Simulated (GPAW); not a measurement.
Runs of GPAW 26.7.0 on MnS. It takes space group Fm-3m (No. 225, cubic). The conventional cell has a = 5.209 Å, b = 5.209 Å, c = 5.209 Å, α = 90.00°, β = 90.00°, γ = 90.00°. Mn (site symmetry m-3m) has 6 S at 2.60 Å as nearest neighbours. Around S (site symmetry m-3m) lie 6 Mn at 2.60 Å. 

```csv
task,level,potentials or basis,cell,optimizer,fmax,max steps,convergence,band path,gap on the mesh (eV),pressure (GPa),moment (μB),relaxed volume (Å³/atom)
relaxation of cell and atoms,LDA,"the program's PAW data sets (release 1.2.1) made for this functional, pw",relaxed,BFGS,0.02 eV/Å,100,density=1e-05 forces=0.0001,-,none,0.0,3.60,13.90
relaxation of cell and atoms,PBE+D4,"GPAW PAW data sets (gpaw-data 1.2.1), pw",relaxed,BFGS,0.01 eV/Å,40,density=1e-05 forces=0.0001,-,none,0.0,(b),15.17
band structure,PBE,"GPAW PAW data sets (gpaw-data 1.2.1), pw",as given,-,-,-,-,"GXWKGLUWLK,UX",-,-3.0,4.69,-
band structure,PBEsol,"PAW data sets generated in the run's folder for this functional, pw",as given,-,-,-,-,"GXWKGLUWLK,UX",-,-7.2,(a),-
relaxation of cell and atoms,PBEsol+D4,"PAW data sets generated in the run's folder for this functional, pw",relaxed,BFGS,0.01 eV/Å,40,density=1e-05 forces=0.0001,-,none,0.0,3.93,14.56
```

Alike in all rows: spin collinear, ferromagnetic start; k mesh 9 × 9 × 9; cutoff (eV) 600; smearing fermi-dirac 0.05 eV.

Q: Fill in the values left out.

A: (a) 4.66; (b) 4.06.

Caveats: a cell with one magnetic atom can't hold antiferromagnetic order, which such compounds often take; semilocal functionals often make such compounds metallic where correlation or magnetic order opens a gap, which also shifts bond lengths; each step starts from the last one's moments, so a moment once lost doesn't come back (some runs); the real-space grid changes only in steps as the cell moves (some runs); the volume moved by over 15 % at a fixed basis, so the end points are rough (some runs); pairwise dispersion overbinds metals, which lowers pressure and volume (some runs); the volume moved by -21 % from the deposited cell, more than functionals usually miss (some runs).

A gap of «none» marks a metal or a gap under the smearing width.

Wall times with 2 atoms in the input: PBE band structure, 98 s; PBEsol band structure, 99 s; LDA cell relaxation, 3.1 min; PBEsol+D4 cell relaxation, 5.2 min; PBE+D4 cell relaxation, 6.1 min. They ran on one thread of Arm Neoverse V1. The times give a sense of scale, and aren't a controlled comparison. The hosts were shared with other jobs.
